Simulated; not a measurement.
Runs of the program on Sb. The structure is trigonal, space group R-3m (No. 166). The conventional cell has a = 4.308 Å, b = 4.308 Å, c = 11.274 Å, α = 90.00°, β = 90.00°, γ = 120.00°. Sb (site symmetry 3m) is surrounded by 3 Sb at 2.91 Å.

```csv
task,level,cell,k mesh,cutoff (eV),smearing,basis error allowed,gap on the mesh (eV),pressure (GPa),largest force (eV/Å)
single point,PBEsol,as given,8 × 8 × 8,230,gaussian 0.1 eV,0.001 eV/atom,none,0.0,0.10
relaxation of cell and atoms,PBEsol+D3(BJ),relaxed,8 × 8 × 8,-,fermi-dirac 0.05 eV,0.001 eV/atom,-,0.0,-
band structure,r2SCAN,as given,8 × 8 × 8,230,fermi-dirac 0.05 eV,0.001 eV/atom,-,(a),(c)
single point,PBE,as given,8 × 8 × 8,230,gaussian 0.016 eV,0.001 eV/atom,none,2.7,0.14
single point,PBE,as given,5 × 5 × 5,194,fermi-dirac 0.02 eV,0.004 eV/atom,0.38,(b),0.04
```

Alike in all rows: potentials or basis all-electron LAPW, scalar-relativistic; no spin polarisation.

Q: Fill in the values left out.

A: (a) 1.7; (b) 2.6; (c) 0.01.

Caveats: spin-orbit coupling is left out, which moves the levels of the heavy elements (some runs); an odd mesh through Γ misses points on the zone boundary, where band edges often lie (some runs).

A k mesh can miss the band edges, and the runs leave out spin-orbit coupling on Sb.

A gap of «none» marks a metal or a gap under the smearing width.

Wall times with 2 atoms in the input: PBE single point (2 runs), 3.5 to 13 s each; PBEsol single point, 15 s; r2SCAN band structure, 18 s; PBEsol+D3(BJ) cell relaxation, 63 s. They ran on one thread of Arm Neoverse V2. This isn't a like-for-like benchmark. The hosts were shared, so the times are rough. The program was a development build.
